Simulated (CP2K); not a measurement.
**FeO (Wuestite) under changes of volume**

One of the cells (10.013 Å³/atom); the others are scaled copies at fixed shape and fractional positions:

```
Fe O
1.0
     3.04820    0.00000    0.00000
     1.52410    2.63982    0.00000
     1.52410    0.87994    2.48884
Fe O
1 1
Direct
  0.00000 0.00000 0.00000
  0.50000 0.50000 0.50000
```

* Program: CP2K 2026.2
* Functional: PBE
* Potentials or basis: POTENTIAL_UZH Fe GTH-PBE-q16, O GTH-PBE-q6; TZVP-MOLOPT-PBE-GTH basis
* Density cutoff: 8163 eV
* k mesh: 11 × 11 × 11
* Occupations: fermi-dirac, width 0.05 eV
* Spin: collinear spin, ferromagnetic start
* Starting moments: [3.0, 0.0] μB

```tsv
volume (Å³/atom)	energy over the lowest point (meV/atom)	pressure (GPa)
9.413	?	?
9.613	10.75	8.7
9.813	2.77	4.3
10.013	0.00	0.3
10.214	1.91	-3.2
10.414	8.02	-6.4
10.614	17.91	-9.2
```

Task: What does the run at 9.413 Å³/atom give?

Result: Energy over the lowest point 24.56 meV/atom; pressure 13.6 GPa.

Worked out: A Birch-Murnaghan fit of order 3 (a polynomial in V^(-2/3)) to the other rows has its minimum at 10.03 Å³/atom with B0 = V·E''(V) = 186 GPa and B' = 4.3. It gives 24.51 meV/atom at 9.413 Å³/atom, against the run's 24.56, and -dE/dV = 13.5 GPa, against 13.6.

Energies are extrapolated to zero smearing.

Caveats: the basis of atomic orbitals isn't converged, which shifts pressures, moduli and gaps; a cell with one magnetic atom can't hold antiferromagnetic order, which such compounds often take.

Cost: 7 timed runs behind this (PBE single point; inputs of 2 atoms) took 3.3 to 4 min of wall time each (median 3.7 min), on one thread of Arm Neoverse V1. Launch command: `OMP_NUM_THREADS=1 cp2k.psmp -i feo_eos.inp -o feo_eos.out`. The hosts were shared, so the times are rough.
